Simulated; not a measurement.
# ZrO2 with Ti replacing Zr: Gradients around a point defect

Defect: Ti replacing Zr, neutral cell, 24 atoms; a supercell of ZrO2 (baddeleyite type, P2_1/c) built from an entry of the Crystallography Open Database (COD; perhaps a calculated or model structure), with all atoms left at the host's positions.

```
Ti Zr O
1.0
    -0.84776    5.20230    5.25516
     4.30094    0.00000    5.25516
     5.14870    5.20230    0.00000
Ti Zr O
1 7 16
Direct
  0.98625 0.22275 0.05345
  0.48625 0.72275 0.55345
  0.05345 0.23755 0.48625
  0.55345 0.73755 0.98625
  0.51375 0.27725 0.44655
  0.01375 0.77725 0.94655
  0.44655 0.26245 0.01375
  0.94655 0.76245 0.51375
  0.39305 0.08615 0.36285
  0.89305 0.58615 0.86285
  0.86285 0.15795 0.39305
  0.36285 0.65795 0.89305
  0.10695 0.41385 0.13715
  0.60695 0.91385 0.63715
  0.63715 0.34205 0.10695
  0.13715 0.84205 0.60695
  0.30420 0.04210 0.02730
  0.80420 0.54210 0.52730
  0.02730 0.12640 0.80420
  0.52730 0.62640 0.30420
  0.19580 0.45790 0.47270
  0.69580 0.95790 0.97270
  0.47270 0.37360 0.69580
  0.97270 0.87360 0.19580
```

Atoms are numbered from 1 in the order listed; like atoms form one site, named after its first atom.

The defect sits at fractional position (0.9862, 0.2228, 0.0534).

Computed with an electronic-structure code: DFT, PBE, plane waves and PAW, scalar-relativistic, 420 eV cutoff, Γ-centred 3×3×3 k-points, Fermi–Dirac smearing 0.01 eV.

Conventions: |V_zz| ≥ |V_yy| ≥ |V_xx|, η = (V_xx − V_yy)/V_zz, C_Q = eQV_zz/h.

Moments used: Q(47Ti) = 302.0 mb; Q(17O) = -25.58 mb; Q(91Zr) = -176.0 mb.

The last gradient column comes from a run on the pure host: its own cell of 12 atoms at the same lattice, PBE, 5×5×5 k-points, atoms as given. Small differences can come from the two k-meshes. Its pressure is 5 GPa.

(1) List the sites by distance from the defect with their parameters.

Answers

(1) The run is not spin-polarised.

```csv
site,atoms alike,distance (Å),V_zz (10²¹ V/m²),η,C_Q (MHz),V_zz (η) in the pure host
Ti,1,0.00,1.90,0.31,13.8,Zr 5.13 (0.20)
O17,1,2.05,3.47,0.23,-2.14,1.05 (0.56)
O19,1,2.06,3.05,0.17,-1.88,1.05 (0.56)
O10,1,2.15,2.27,0.78,-1.41,1.05 (0.58)
O24,1,2.16,2.93,0.41,-1.81,1.05 (0.56)
O11,1,2.17,2.73,0.41,-1.69,1.05 (0.58)
Zr6,1,3.35,5.15,0.13,-21.9,5.13 (0.20)
O14,1,4.27,1.00,0.53,-0.620,1.05 (0.58)
Zr2,1,5.15,5.15,0.19,-21.9,5.13 (0.20)
```

The nearest sites are listed, then the nearest (where missing) and the farthest of each element: 9 of 24 sites, with |V_zz| up to 5.44 on the others.

Against the pure host, among the host's own atoms, the gradient tensor moves most on O24 at 2.16 Å, by 2.76 along its most changed direction (V_zz from 1.05 to 2.93, now along another axis); on Zr2, the farthest listed (5.15 Å), it moves by 0.05. On O10, O24 and O11 the largest value lies along another axis than in the host, so the two V_zz can't be compared directly.

The impurity has 7 O at 2.05–2.27 Å.

The defect repeats with the cell of 24 atoms, so it feels its images. Zr6, O14 and Zr2 lie about as near to a second image as to the first, so V_zz and η there (zeros too) aren't those beside a lone defect. Without spin–orbit coupling (the program notes it for Zr) the gradients can shift by some per cent, and by up to a factor of two, as the program warns. The neighbours have not yet relaxed around the defect (largest force 1.9 eV/Å), and relaxing can change the values around it severalfold.

Run times: of two timed runs behind this (inputs of 12 to 24 atoms), the shorter took 55 s of wall time and the longer 84 s, on one thread of Arm Neoverse N1 or Intel Xeon Platinum 8488C (Sapphire Rapids). Launch command: `dft run input.yaml --threads 1 --pin off --max-ram 3072MiB --backend cpu --events-out ev --progress --plain --runs-dir out`. The machines were shared with other jobs. The program was a development build.
